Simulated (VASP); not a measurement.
Wanted: an ASE script for a VASP 6.6.1 run.

| Quantity | Value |
| --- | --- |
| Task | relaxation of the atoms |
| Functional | PBE |
| Dispersion | TS-HI |
| Potentials or basis | VASP PAW PBE potentials, release 64 (In_d, As) |
| Cutoff | 520 eV |
| k mesh | 8 × 8 × 8 |
| Occupations | gaussian, width 0.01 eV |
| Spin | no spin polarisation |
| Optimiser | BFGSLineSearch |
| Further INCAR settings | ALGO = Fast; EDIFF = 1.00e-06 |

The structure of InAs lies in InAs.xyz:

```xyz
2
Lattice="0.0000000000 3.0180000000 3.0180000000 3.0180000000 0.0000000000 3.0180000000 3.0180000000 3.0180000000 0.0000000000" Properties=species:S:1:pos:R:3 pbc="T T T"
In    -0.0266278140      0.0070319400      0.0051215460
As     4.5096495180      4.5464359200      4.5460647060
```

The cell isn't the ideal one: atoms moved at random, drawn with an rms of 0.05 Å.

One way to write it, as run:

run.py

```python
from ase.calculators.vasp import Vasp
from ase.io import read
from ase.optimize import BFGSLineSearch

atoms = read('InAs.xyz')
calc = Vasp(
    directory='calc',
    xc='pbe',
    pp='PBE',
    setups='recommended',
    prec='Accurate',
    encut=520,
    ediff=1e-06,
    ismear=0,
    sigma=0.01,
    lreal=False,
    lasph=True,
    nelm=80,
    algo='Fast',
    isif=2,
    lwave=False,
    lcharg=False,
    ivdw=21,
    kpts=[8, 8, 8],
    gamma=True,
)
atoms.calc = calc
opt = BFGSLineSearch(atoms, trajectory='relax.traj')
converged = opt.run(fmax=0.01, steps=40)
print('converged:', converged)

print('energy (eV):', atoms.get_potential_energy())
print('free energy (eV):', atoms.get_potential_energy(force_consistent=True))
print('forces (eV/A):')
print(atoms.get_forces())
print('stress (eV/A^3, Voigt):', atoms.get_stress())
print('Fermi level (eV):', calc.get_fermi_level())
print('cell (A, degrees):', atoms.cell.cellpar())
print('volume (A^3):', atoms.get_volume())
print('scaled positions:')
print(atoms.get_scaled_positions())
```

Potentials or basis: VASP PAW PBE potentials, release 64 (In_d, As).

The run is started by

```console
$ python run.py
```

It gave:

```
Energy gained by relaxing    : 0.8 meV/atom
Ionic steps                  : 2
Pressure after relaxing      : 2.1 GPa
Largest force after relaxing : 0.004 eV/Å
Band gap on the k mesh       : none (metal or under the smearing width)
Hirshfeld charges            : In +0.19; As -0.19 e
Dispersion energy per atom   : -0.220 eV
```

Caveat: pairwise dispersion overbinds metals, which lowers pressure and volume.

It took 10 min on 1 thread of Intel(R) Xeon(R) Platinum 8488C (Sapphire Rapids) (shared host), peak memory 0.35 GiB.
